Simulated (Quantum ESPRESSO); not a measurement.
## In2Pt (Damiaoite) under changes of volume

One of the cells (21.479 Å³/atom); the others are scaled copies at fixed shape and fractional positions:

```
CELL_PARAMETERS angstrom
0.00000 3.18200 3.18200
3.18200 0.00000 3.18200
3.18200 3.18200 0.00000
ATOMIC_POSITIONS crystal
Pt 0.00000 0.00000 0.00000
In 0.75000 0.75000 0.75000
In 0.25000 0.25000 0.25000
```

```yaml
Program: Quantum ESPRESSO 7.5
Functional: rev-vdW-DF2
Potentials_or_basis: PseudoDojo 0.4.1 SR PBE standard
Cutoff: 1143 eV
Density_cutoff: 4572 eV
k_mesh: 5 × 5 × 5
Occupations: fermi-dirac, width 0.05 eV
Spin: no spin polarisation
```

```csv
volume (Å³/atom),energy over the lowest point (meV/atom),pressure (GPa)
20.190,79.54,12.8
20.620,?,?
21.049,27.14,6.9
21.479,12.06,4.4
21.908,3.25,2.2
22.338,0.00,0.2
22.767,1.66,-1.5
```

Question: What does the run at 20.620 Å³/atom give?

Answer: Energy over the lowest point 49.33 meV/atom; pressure 9.7 GPa.

Worked out: A Birch-Murnaghan fit of order 3 (a polynomial in V^(-2/3)) to the other rows has its minimum at 22.40 Å³/atom with B0 = V·E''(V) = 94 GPa and B' = 5.4. It gives 49.30 meV/atom at 20.620 Å³/atom, against the run's 49.33, and -dE/dV = 9.7 GPa, against 9.7.

Energies are extrapolated to zero smearing.

Caveats: the potentials were made for another functional, which shifts forces and pressure.

Run times: 7 timed runs behind this (rev-vdW-DF2 single point; inputs of 3 atoms) needed 96 s to 1.8 min of wall time each (median 97 s), on one thread of Arm Neoverse V1. Launch command: `OMP_NUM_THREADS=1 pw.x -in pw.in > pw.out`. The hosts were shared with other jobs, which can slow a run.
